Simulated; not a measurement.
**AlAs under changes of volume**

One of the cells (22.675 Å³/atom); the others are scaled copies at fixed shape and fractional positions:

```xyz
2
Lattice="0.0000 2.8304 2.8304 2.8304 0.0000 2.8304 2.8304 2.8304 0.0000" Properties=species:S:1:pos:R:3 pbc="T T T"
As    4.2456    4.2456    4.2456
Al    0.0000    0.0000    0.0000
```

* Program: an electronic-structure code
* Functional: PBEsol
* Potentials or basis: all-electron LAPW, scalar-relativistic
* Cutoff: 281 eV (chosen from the basis error)
* Basis error allowed: 0.0005 eV/atom
* k mesh: 8 × 8 × 8
* Occupations: fermi-dirac, width 0.05 eV
* Spin: no spin polarisation

```csv
volume (Å³/atom),energy over the lowest point (meV/atom),pressure (GPa),gap on the mesh (eV)
21.314,25.43,5.7,1.22
21.768,?,?,?
22.221,3.64,2.1,1.29
22.675,0.00,0.5,1.33
23.128,0.57,-0.9,1.36
23.582,4.93,-2.2,1.39
24.035,12.70,-3.3,1.42
```

What does the run at 21.768 Å³/atom give?

Energy over the lowest point 11.94 meV/atom; pressure 3.8 GPa; gap on the mesh 1.26 eV.

Worked out: A Birch-Murnaghan fit of order 3 (a polynomial in V^(-2/3)) to the other rows has its minimum at 22.84 Å³/atom with B0 = V·E''(V) = 72 GPa and B' = 4.2. It gives 11.93 meV/atom at 21.768 Å³/atom, against the run's 11.94, and -dE/dV = 3.8 GPa, against 3.8. A straight line through the other rows of the gap, of slope 1.67 eV per unit of ln V, gives 1.26 eV, against the run's 1.26.

Energies are extrapolated to zero smearing.

A mesh can miss the band edges. Spin-orbit coupling on As is left out.

Timing: 7 timed runs behind this (PBEsol single point; inputs of 2 atoms) took 12 to 13 s of wall time each (median 13 s), on one thread of Arm Neoverse V1. Launch command: `dft run input.yaml --threads 1 --pin off --max-ram 3072MiB --backend cpu --events-out ev --progress --plain --runs-dir out`. The hosts were shared with other jobs. The program was a development build.
